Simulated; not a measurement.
## TiPd: equation of state with r2SCAN

Crystal: TiPd.

```
Pd Ti
1.0
     2.81471    0.00000    0.00000
     0.00000    2.81471    0.00000
     0.00000    0.00000    3.86576
Pd Ti
1 1
Direct
  0.50000 0.50000 0.50000
  0.00000 0.00000 0.00000
```

The cell comes from a database or a generator and needn't be the stable form of this composition.

```json
{"Program": "unnamed code", "Task": "equation of state", "Functional": "r2SCAN", "Potentials or basis": "built-in PAW", "Cutoff": "500 eV", "Density cutoff": "2000 eV", "k mesh": "9 × 9 × 7", "Occupations": "fermi-dirac, width 0.05 eV", "Spin": "no spin polarisation"}
```

| Property | Result |
| --- | --- |
| Equilibrium volume | 15.30 Å³/atom |
| Bulk modulus at fixed shape and positions | 169 GPa |
| Pressure derivative of the bulk modulus | 4.5 |

Energy against volume, from the lowest point:
```
volume (Å³/atom)  energy (meV/atom)
          14.395              31.41
          14.701              13.17
          15.007               2.99
          15.313               0.00
          15.620               3.49
          15.926              12.75
          16.232              27.15
```

All runs of the series together: 2.1 min on 2 threads of Intel(R) Xeon(R) Processor @ 2.50GHz (Skylake/Cascade Lake), with other jobs on the host.

Caveat: the cell was scaled at fixed shape and fractional positions, which overstates the stiffness of a crystal with free parameters, most of all of layers and chains; the PAW data sets were made with another functional, which shifts forces and pressure a little.
